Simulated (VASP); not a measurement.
Here is a VASP 6.6.1 calculation.

INCAR

```
  PREC = Accurate
  ENCUT = 600
  EDIFF = 1E-7
  ISMEAR = 0
  SIGMA = 0.1
  LREAL = False
  LASPH = True
  NELM = 100
  ALGO = Normal
  ISIF = 3
  LWAVE = False
  LCHARG = False
  METAGGA = R2SCAN
  LMIXTAU = True
  IBRION = 2
  NSW = 90
  EDIFFG = -0.005
```

The input KPOINTS:

```
Automatic mesh
0
Gamma
  14 14 14
```

Contents of POSCAR:

```
SiRu
1.0
    2.9161240700      0.0000000000      0.0000000000
    0.0000000000      2.9161240700      0.0000000000
    0.0000000000      0.0000000000      2.9161240700
Si Ru
1 1
Direct
    0.5000000000      0.5000000000      0.5000000000
    0.0000000000      0.0000000000      0.0000000000
```

Potentials or basis: VASP PAW PBE potentials, release 64 (Si, Ru_pv).

Run with:

```console
$ cat potpaw_PBE.64/Si/POTCAR potpaw_PBE.64/Ru_pv/POTCAR > POTCAR
$ mpirun -np 1 vasp_std > vasp.out
```

(1) What does it give for the relaxed cell?

(2) What does it give for the space group after relaxing (to 0.05 Å)?

Results:

(1) a = 2.916 Å, b = 2.916 Å, c = 2.916 Å, α = 90.00°, β = 90.00°, γ = 90.00°.

(2) Pm-3m (No. 221).

Cost: the r2SCAN cell relaxation behind this (2 atoms in its input) took 87 s of wall time on one MPI rank of Intel Xeon 6975P-C (Granite Rapids). The host was shared with other jobs.
